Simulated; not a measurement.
# MgZn2O3: the band gap up the ladder of functionals

The task here is to estimate one member of a computed series from the others.

Code: an electronic-structure code. PAW datasets, plane waves. No spin polarisation and no zero-point or thermal motion.

### The structure to begin with

The cell was relaxed beforehand with r2SCAN.

The symmetry is P-3m1 (No. 164, trigonal); conventional cell a = 3.006 Å, c = 7.343 Å, 9.58 Å³ an atom. Near Mg stand 6 O at 2.10 Å; near Zn stand 6 O at 2.13–2.14 Å; near O stand 3 Mg at 2.10 Å and 3 Zn at 2.14 Å; near O stand 6 Zn at 2.13 Å.

The structure in full:

Space group P-3m1 (No. 164). a = 3.006 Å, b = 3.006 Å, c = 7.343 Å, α = 90.00°, β = 90.00°, γ = 120.00°
```tsv
atom	site	symmetry	x	y	z
Mg	1a	-3m.	0.0000	0.0000	0.0000
Zn	2d	3m.	0.3333	0.6667	0.6683
O	2d	3m.	0.3333	0.6667	0.1614
O	1b	-3m.	0.0000	0.0000	0.5000
```

The first run:

input.yaml

```yaml
crystal:
  lattice:
    - [3.0057061982, 0.0, 0.0]
    - [-1.5028530991, 2.603017924, 0.0]
    - [0.0, 0.0, 7.342905597]
  atoms:
    - { symbol: Mg, position: [0.0, 0.0, 0.0] }
    - { symbol: Zn, position: [0.3333333333, 0.6666666667, 0.6682898344] }
    - { symbol: Zn, position: [0.6666666667, 0.3333333333, 0.3317101656] }
    - { symbol: O, position: [0.3333333333, 0.6666666667, 0.1613721608] }
    - { symbol: O, position: [0.6666666667, 0.3333333333, 0.8386278392] }
    - { symbol: O, position: [0.0, 0.0, 0.5] }
kpoints:
  mp_grid: { grid: [12, 12, 4] }
  band_path:
    path:
      - [[0.0, 0.0, 0.0], [0.5, -5.653257131636e-17, -4.8810520821e-18], [0.3333333333333, 0.3333333333333, -3.2540347214e-18], [0.0, 0.0, 0.0], [2.679213421864e-35, -1.750610081818e-35, 0.5], [0.5, -5.632800059697e-17, 0.5], [0.3333333333333, 0.3333333333333, 0.5], [2.679213421864e-35, -1.750610081818e-35, 0.5]]
      - [[0.5, -5.632800059697e-17, 0.5], [0.5, -5.653257131636e-17, -4.8810520821e-18]]
      - [[0.3333333333333, 0.3333333333333, 0.5], [0.3333333333333, 0.3333333333333, -3.2540347214e-18]]
    npoints: 10
hamiltonian:
  xc: pbe
scf:
  occupations: { method: fermi_dirac, width: 0.02 }
  n_extra_bands: 5
output:
  forces: true
  stress: true
  eigenvalues: true
```

On the command line:

```sh
$ dft run input.yaml --threads 4 --pin off --max-ram 6451MiB --backend cpu --events-out ev --progress --plain --runs-dir out
```

Steps of the session up to this table: PBE band path; r2SCAN at the same geometry; Single point with HSE06; Single point with PBE0.

One table of the session follows, with a row left open; its other results are not shown here.

| level | gap (eV) |
| --- | --- |
| PBE | ? |
| r2SCAN | 2.62 |
| HSE06 | 3.76 |
| PBE0 | 4.48 |

Q: Estimate the row for PBE from the others.

**Answer.** gap (eV): 1.97. In the column «gap (eV)» it is the lowest.

Meshes: PBE 12×12×4, r2SCAN 12×12×4, HSE06 6×6×2, PBE0 6×6×2

PBE reaches 52 % of the HSE06 value, and r2SCAN 70 %. PBE0 lies 0.72 eV above HSE06, which differs from it by screening the long-range exchange.

Limits of these values: Warnings in the runs' records: stress scf threshold loose, stress exchange threshold loose.

Wall times with 6 atoms in the input: PBE band structure, 3 s; r2SCAN single point, 4.9 s; PBE0 single point, 31 s; HSE06 single point, 31 s. They ran on 4 threads of Arm Neoverse V1. This isn't a like-for-like benchmark. The hosts were shared with other jobs. The program was a development build.
